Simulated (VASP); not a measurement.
TiB: relaxation of cell and atoms with PBE

The system is TiB.

```xyz
2
Lattice="0.0000 2.1010 2.1010 2.1010 0.0000 2.1010 2.1010 2.1010 0.0000" Properties=species:S:1:pos:R:3 pbc="T T T"
Ti    1.0505    1.0505    1.0505
B     0.0000    0.0000    0.0000
```

```json
{
  "Program": "VASP 6.6.1",
  "Task": "relaxation of cell and atoms",
  "Functional": "PBE",
  "Potentials or basis": "VASP PAW PBE potentials, release 64 (Ti_sv, B)",
  "Cutoff": "600 eV",
  "k mesh": "8 × 8 × 8",
  "Occupations": "methfessel-paxton, width 0.15 eV",
  "Spin": "no spin polarisation",
  "Dipole correction": "no",
  "Further INCAR settings": "ALGO = Normal; EDIFF = 1e-06; IBRION = 2; EDIFFG = -0.02; NSW = 60; ISIF = 3"
}
```

* Relaxed volume: 15.20 Å³/atom
* Relaxed cell: a = 3.503 Å, b = 3.503 Å, c = 3.503 Å, α = 60.00°, β = 60.00°, γ = 60.00°
* Space group after relaxing (to 0.05 Å): F-43m (No. 216)
* Energy gained by relaxing: 1539.4 meV/atom
* Ionic steps: 20
* Pressure after relaxing: 0.1 GPa
* Band gap on the k mesh: none (metal or under the smearing width)

Step by step:
```tsv
step	energy change (eV)	largest force (eV/Å)	pressure (GPa)	volume (Å³)
1	0.0000	0.0000	119.46	18.55
2	-1.9991	0.0000	-18.98	43.99
3	-3.0784	0.0000	-0.66	30.64
4	-3.0788	0.0000	0.26	30.35
5	-3.0788	0.0000	0.28	30.35
6	-3.0788	0.0000	0.25	30.35
7	-3.0788	0.0000	0.26	30.35
8	-3.0788	0.0000	0.26	30.35
9	-3.0788	0.0000	0.26	30.35
10	-3.0788	0.0000	0.26	30.35
11	-3.0788	0.0000	0.26	30.35
12	-3.0788	0.0000	0.26	30.35
13	-3.0788	0.0000	0.26	30.35
14	-3.0788	0.0000	0.26	30.35
15	-3.0788	0.0000	0.26	30.36
16	-3.0788	0.0000	0.23	30.36
17	-3.0788	0.0000	0.27	30.36
18	-3.0788	0.0000	0.25	30.37
19	-3.0788	0.0000	0.23	30.38
20	-3.0788	0.0000	0.11	30.40
```

Final structure:
```yaml
crystal:
  lattice:
    - [0.00000, 2.47725, 2.47725]
    - [2.47725, 0.00000, 2.47725]
    - [2.47725, 2.47725, 0.00000]
  atoms:
    - { symbol: Ti, position: [0.25000, 0.25000, 0.25000] }
    - { symbol: B, position: [0.00000, 0.00000, 0.00000] }
```

Levels at points of the mesh, in eV from the Fermi level:
| k point | band 6 | band 7 | band 8 | band 9 | band 10 | band 11 |
| --- | --- | --- | --- | --- | --- | --- |
| (0.00, 0.00, 0.00) | -0.94 | -0.94 | -0.94 | 2.20 | 2.20 | 8.17 |
| (0.50, 0.00, 0.00) | -2.24 | -0.51 | -0.51 | 2.59 | 2.59 | 3.25 |
| (0.50, 0.50, 0.00) | -2.74 | 0.71 | 0.90 | 0.90 | 2.89 | 3.80 |

Wall time 25 s on 1 thread of Intel(R) Xeon(R) 6975P-C (Granite Rapids) (shared host), peak memory 0.14 GiB.

Caveat: the volume moved by over 15 % at a fixed basis, so the end points are rough; the volume moved by +64 % from the deposited cell, more than functionals usually miss. Zero-point motion and thermal expansion aren't in these numbers.
